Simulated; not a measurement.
## LiAg: projected DOS by orbital

```
CELL_PARAMETERS angstrom
3.16800 0.00000 0.00000
0.00000 3.16800 0.00000
0.00000 0.00000 3.16800
ATOMIC_POSITIONS crystal
Li 0.00000 0.00000 0.00000
Ag 0.50000 0.50000 0.50000
```

Atoms are numbered in the order listed.

The cell is COD entry 9008815, as deposited and not checked against the literature; nothing was relaxed.

Level of theory: DFT, PBE, all-electron LAPW, scalar-relativistic.

Sampling and basis: a Γ-centred 13×13×13 k mesh, Fermi–Dirac smearing of 0.05 eV, basis error target 0.5 meV/atom, no spin polarisation.

States per eV for one atom of each kind, in 0.4 eV bins named by their centres, from the Fermi level, projected on a minimal set of Löwdin-orthogonalised atomic shells; orbitals are real harmonics on the Cartesian axes, equal curves share a column, and empty bins are left out, as is all above 6.0 eV, near the top of the computed bands.

Ag2 4d:

```
# E all dz2=dx2-y2 dxz=dyz=dxy
-5.9 0.01 0.00 0.00
-5.5 0.55 0.16 0.08
-5.1 6.70 1.72 1.09
-4.7 5.80 1.04 1.24
-4.3 6.72 0.71 1.76
-3.9 3.60 0.73 0.72
-3.5 0.82 0.37 0.03
-3.1 0.10 0.03 0.01
-2.7 0.09 0.03 0.01
-2.3 0.08 0.03 0.01
-1.9 0.11 0.04 0.01
-1.5 0.07 0.03 0.00
-1.1 0.04 0.01 0.00
-0.7 0.03 0.01 0.00
-0.3 0.03 0.01 0.00
0.1 0.03 0.01 0.00
0.5 0.03 0.01 0.00
0.9 0.02 0.01 0.00
1.3 0.02 0.01 0.00
1.7 0.02 0.00 0.00
2.1 0.01 0.00 0.00
2.5 0.01 0.00 0.00
2.9 0.01 0.00 0.00
3.3 0.01 0.00 0.00
3.7 0.01 0.00 0.00
4.1 0.01 0.00 0.00
4.5 0.01 0.00 0.00
4.9 0.01 0.00 0.00
5.3 0.01 0.00 0.00
5.7 0.01 0.00 0.00
```

Li1 2s:

```
# E all
-5.9 0.05
-5.5 0.13
-5.1 0.20
-4.7 0.15
-4.3 0.03
-3.9 0.08
-3.5 0.09
-3.1 0.11
-2.7 0.11
-2.3 0.12
-1.9 0.14
-1.5 0.10
-1.1 0.07
-0.7 0.14
-0.3 0.19
0.1 0.24
0.5 0.24
0.9 0.20
1.3 0.17
1.7 0.13
2.1 0.10
2.5 0.08
2.9 0.05
3.3 0.04
3.7 0.04
4.1 0.05
4.5 0.08
4.9 0.12
5.3 0.11
5.7 0.09
```

Ag2 5s:

```
# E all
-5.9 0.05
-5.5 0.24
-5.1 0.42
-4.7 0.19
-4.3 0.06
-3.9 0.13
-3.5 0.12
-3.1 0.15
-2.7 0.17
-2.3 0.21
-1.9 0.29
-1.5 0.26
-1.1 0.21
-0.7 0.20
-0.3 0.17
0.1 0.15
0.5 0.13
0.9 0.11
1.3 0.10
1.7 0.08
2.1 0.06
2.5 0.05
2.9 0.09
3.3 0.09
3.7 0.09
4.1 0.10
4.5 0.10
4.9 0.11
5.3 0.09
5.7 0.07
```

Timing: the run behind this (2 atoms in its input) took 15 s (wall time) on one thread (processor not recorded). The program was a development build.
